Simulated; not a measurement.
# Two states of Cu$_{2}$As$_{2}$O$_{7}$

```
Cu As O
1.0
     3.59894    4.19668    0.00000
     3.59894   -4.19668    0.00000
     1.70440    0.00000   -4.63090
Cu As O
2 2 7
Direct
  0.31400 0.68600 0.50000
  0.68600 0.31400 0.50000
  0.20400 0.20400 0.09500
  0.79600 0.79600 0.90500
  0.00000 0.00000 0.00000
  0.39700 0.39700 0.76200
  0.60300 0.60300 0.23800
  0.39000 0.06000 0.30300
  0.94000 0.61000 0.69700
  0.61000 0.94000 0.69700
  0.06000 0.39000 0.30300
```

Method: r2SCAN; PAW, plane waves to 500 eV, 4×4×4 Γ-centred mesh, fermi-dirac occupations (width 0.0235 eV), atoms fixed.

State A: Cu1 up, Cu2 up (collinear spin). State B: Cu1 up, Cu2 down (collinear spin).

Q: Which state is lower, and how do they differ?

A: State B is lower by 1.9 meV an atom at zero smearing.

| state | free energy (meV/atom) | largest moment in a small sphere (μB) | net moment (μB/cell) | gap on mesh (eV) | pressure (GPa) | largest force (eV/Å) |
| --- | --- | --- | --- | --- | --- | --- |
| A | 1.9 | 0.71 | 2.00 | 0.59 | -10.1 | 4.05 |
| B | 0.0 | 0.68 | 0.00 | 1.08 | -10.1 | 4.07 |

Origin: a database entry at a rescaled volume. Caveats: forces this large suggest misplaced atoms in the database entry; atoms or cell far from equilibrium.

Timing: of two timed runs behind this (inputs of 11 atoms), the shorter took 83 s of wall time and the longer 3.3 min, on 2 threads (processor not recorded). The program was a development build.
